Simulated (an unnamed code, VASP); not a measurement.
**AgO in VASP and in the unnamed code**

File INCAR:

```
SYSTEM = AgO
  ALGO = Normal
  EDIFF = 1E-7
  ENCUT = 520
  GGA = PE
  ISIF = 2
  ISMEAR = -1
  LASPH = .TRUE.
  LCHARG = .FALSE.
  LREAL = .FALSE.
  LWAVE = .FALSE.
  NBANDS = 16
  NELM = 80
  PREC = Accurate
  SIGMA = 0.05
```

The input KPOINTS:

```
k-points
0
G
  10 10 10
  0 0 0
```

File POSCAR:

```
AgO
1.0
    0.0000000000      2.4080000000      2.4080000000
    2.4080000000      0.0000000000      2.4080000000
    2.4080000000      2.4080000000      0.0000000000
Ag O
1 1
Direct
    0.0000000000      0.0000000000      0.0000000000
    0.7500000000      0.7500000000      0.7500000000
```

Contents of input.yaml:

```yaml
crystal:
  lattice:
    - [0.0, 2.408, 2.408]
    - [2.408, 0.0, 2.408]
    - [2.408, 2.408, 0.0]
  atoms:
    - { symbol: Ag, position: [0.0, 0.0, 0.0] }
    - { symbol: O, position: [0.75, 0.75, 0.75] }
hamiltonian:
  xc: pbe
  pseudopotentials: { kind: paw }
kpoints:
  mp_grid: { grid: [10, 10, 10] }
scf:
  occupations: { method: fermi_dirac, width: 0.05 }
output:
  forces: true
  stress: true
  eigenvalues: true
  write_density: true
  write_potential: true
  elf: true
  volumetric_format: npy
```

Alike in both runs: task single point; functional PBE; k mesh 10 × 10 × 10; occupations fermi-dirac, width 0.05 eV; no spin polarisation.

|  | VASP | unnamed code |
| --- | --- | --- |
| version | VASP 6.6.1 | unnamed code |
| potentials or method | VASP PAW PBE potentials, release 64 (Ag, O) | unnamed-code PAW |
| plane-wave cutoff (eV) | 520 | 420 |
| valence electrons in the cell | 17 | 25 |

The unnamed code gave:

* gap on the k mesh at the Fermi level (eV): none
* pressure (GPa): 18.0

**Question.** Estimate VASP's values.

**Answer.** gap on the k mesh at the Fermi level (eV): none; pressure (GPa): 17.9.

A gap of «none» marks a metal or a gap that the smearing closes. The two sets of potentials don't hold the same shells in valence.

Caveats: so large a pressure means that the cell lies far from this level's equilibrium, or that cutoff or potentials fall short; an odd number of electrons without spin polarisation forces a metal; a magnetic or distorted state may lie lower; the pressure holds a Pulay correction of +0.5 GPa for the finite cutoff (unnamed code).

How long it took:

- unnamed code: 1.7 s of wall time on 1 thread of an Intel Xeon at 2.3 GHz, started by `dft run input.yaml --threads 1 --pin off --max-ram 3584MiB --backend cpu --events-out ev --progress --plain --runs-dir out`.

Each run was timed once on a host shared with other jobs, which can slow it. A time includes anything else that the run computed. The unnamed code was a development build.
